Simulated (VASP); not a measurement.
PtRh: equation of state with PBE

Crystal: PtRh.

```
Pt Rh
1.0
     1.37026    0.79112    4.47624
    -1.37026    0.79112    4.47624
     0.00000   -1.58224    4.47624
Pt Rh
1 1
Cartesian
  0.0000 0.0000 0.0000
  0.0000 0.0000 6.7144
```

The cell comes from a database or a generator and needn't be the stable form of this composition.

```json
{
 "Program": "VASP 6.6.1",
 "Task": "equation of state",
 "Functional": "PBE",
 "Potentials or basis": "VASP PAW PBE potentials, release 64 (Pt, Rh_pv)",
 "Cutoff": "520 eV",
 "k mesh": "11 × 11 × 11",
 "Occupations": "fermi-dirac, width 0.05 eV",
 "Spin": "no spin polarisation",
 "Further INCAR settings": "ALGO = Normal; EDIFF = 1e-07; NBANDS = 20"
}
```

The equilibrium volume is 14.85 Å³/atom. The bulk modulus at fixed shape and positions is 251 GPa and the pressure derivative of the bulk modulus is 5.3.

Energy against volume, from the lowest point:
```csv
volume (Å³/atom),energy (meV/atom)
13.684,84.91
13.975,45.64
14.266,19.38
14.557,4.62
14.848,0.00
15.140,4.35
15.431,16.61
```

All runs of the series together: 19 min on 1 thread of Intel(R) Xeon(R) Platinum 8488C (Sapphire Rapids), with other jobs on the host.

Caveat: the cell was scaled at fixed shape and fractional positions, which overstates the stiffness of a crystal with free parameters, most of all of layers and chains. The run has no spin-orbit coupling, so splittings on Pt are missing.
